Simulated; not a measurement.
Energy ranking of SrC6 structures

The calculation used an electronic-structure code, DFT PBE, scalar-relativistic, plane waves, PAW. All cells share a 420 eV cutoff and Γ-centred k meshes spaced at most 0.3 Å⁻¹ (0.19 for metals, 2π included).

Temperature and zero-point effects are left out. Larger cells and other orderings weren't all tried, so the list isn't exhaustive. For metals, differences of a few meV/atom aren't resolved. No run is spin-polarised.

```csv
#,started from,space group,atoms,V (Å³/atom),ΔE (meV/atom),gap on mesh (eV)
1,database cell,P6_3/mmc (No. 194),14,11.6,0,0.00
2,sites of a reported CaB6 cell,Pm-3m (No. 221),7,9.7,2030,0.00
```

The lowest structure: Space group P6_3/mmc (No. 194), hexagonal, a = 4.332 Å, c = 9.998 Å. Sr has 12 C at 2.89 Å; C is coordinated by 3 C at 1.44 Å. Its energy against the elements is -0.05 eV/atom. Energies over the elements count from the lowest elemental structures computed at the same level, with no empirical corrections.

```cif
data_structure
_symmetry_space_group_name_H-M 'P6_3/mmc'
_symmetry_Int_Tables_number 194
_cell_length_a 4.3315
_cell_length_b 4.3315
_cell_length_c 9.9979
_cell_angle_alpha 90.000
_cell_angle_beta 90.000
_cell_angle_gamma 120.000
_cell_volume 162.45
loop_
_atom_site_label
_atom_site_type_symbol
_atom_site_symmetry_multiplicity
_atom_site_Wyckoff_symbol
_atom_site_fract_x
_atom_site_fract_y
_atom_site_fract_z
_atom_site_occupancy
Sr1 Sr 2 c 0.33333 0.66667 0.25000 1
C1 C 12 i 0.33344 0.00000 0.00000 1
```

The second: Space group Pm-3m (No. 221), cubic, a = 4.086 Å. Sr is coordinated by 24 C at 2.96 Å; around C lie 1 C at 1.31 Å.

Time and hardware: 6 of the runs behind this needed 2.5 s to 3.5 min of wall time each (median 29 s), on one thread of Arm Neoverse V2 (where recorded). Launch command of the longest: `dft run input.yaml --threads 1 --pin off --max-ram 2560MiB --backend cpu --events-out ev --progress --plain --runs-dir out`. Some hosts were shared, so the times are rough. The program was a development build.
